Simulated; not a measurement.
## KBH4, one structure, two calculations

Cell: a Materials Project structure (computed, not necessarily an observed phase), taken as it stands.

```
K B H
1.0
     4.66337    0.00000    0.00000
     0.00000    4.67774    0.00000
    -0.00767    0.00000    6.54861
K B H
2 2 8
Direct
  0.75019 0.75000 0.75012
  0.24981 0.25000 0.24988
  0.25049 0.25000 0.74996
  0.74951 0.75000 0.25004
  0.53483 0.75000 0.14212
  0.74955 0.96359 0.35808
  0.96397 0.75000 0.14223
  0.03603 0.25000 0.85777
  0.25045 0.03641 0.64192
  0.25045 0.46359 0.64192
  0.46517 0.25000 0.85788
  0.74955 0.53641 0.35808
```

Atom numbers follow the list; atoms alike are taken as one site, whose name carries the number of the first.

First run. All values are calculated (DFT, PBE, plane waves and PAW, scalar-relativistic, 420 eV cutoff, Γ-centred 6×6×4 k-points, Fermi–Dirac smearing 0.02 eV), not measured.

```tsv
site	atom	V_zz (10²¹ V/m²)	η
K	1	-0.17	0.15
H5	5	1.78	0.00
H6	6	1.79	0.00
```

Second run. The same atoms and settings, except that the functional is r2SCAN and the cutoff is 500 eV.

(1) Given the first result, estimate the second.

Answers

(1) 

```tsv
site	atom	V_zz	η	change of V_zz
K	1	-0.19	0.13	-0.02
H5	5	1.78	0.00	0.00
H6	6	1.79	0.00	0.00
```

No V_zz moves by more than 0.02. Sites with |V_zz| of 0.02 or less aren't listed.

The lattice is static: at room temperature BH₄ may turn and average the couplings of its hydrogen.

Cost: of two timed runs behind this (inputs of 12 atoms), the shorter took 17 s of wall time and the longer 42 s, on one thread of Arm Neoverse V1. Launch command: `dft run input.yaml --threads 1 --pin off --max-ram 2560MiB --backend cpu --events-out ev --progress --plain --runs-dir out`. The hosts were shared, so the times are rough. The program was a development build.
